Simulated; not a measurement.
Crystal: HgS.

```xyz
2
Lattice="0.0000 2.9259 2.9259 2.9259 0.0000 2.9259 2.9259 2.9259 0.0000" Properties=species:S:1:pos:R:3 pbc="T T T"
Hg    0.0000    0.0000    0.0000
S     4.3888    4.3888    4.3888
```

Measurements of this composition are mostly on another form, of space group No. 152.

Base run:

```yaml
Program: an electronic-structure code
Functional: PBE
Potentials_or_basis: all-electron LAPW, scalar-relativistic
Cutoff: 249 eV (chosen from the basis error)
Basis_error_allowed: 0.001 eV/atom
k_mesh: 8 × 8 × 8
Occupations: fermi-dirac, width 0.05 eV
Spin: no spin polarisation
```

Its results: pressure 4.3 GPa.

Problem. The run is repeated on the same cell with these changes: functional from PBE to r2SCAN. What comes out?

Solution. Pressure 2.5 GPa.

Of two timed runs behind this (inputs of 2 atoms), the shorter took 15 s of wall time and the longer 27 s, on one thread of Arm Neoverse V1 or Arm Neoverse V2. The hosts were shared, and the program was a development build.
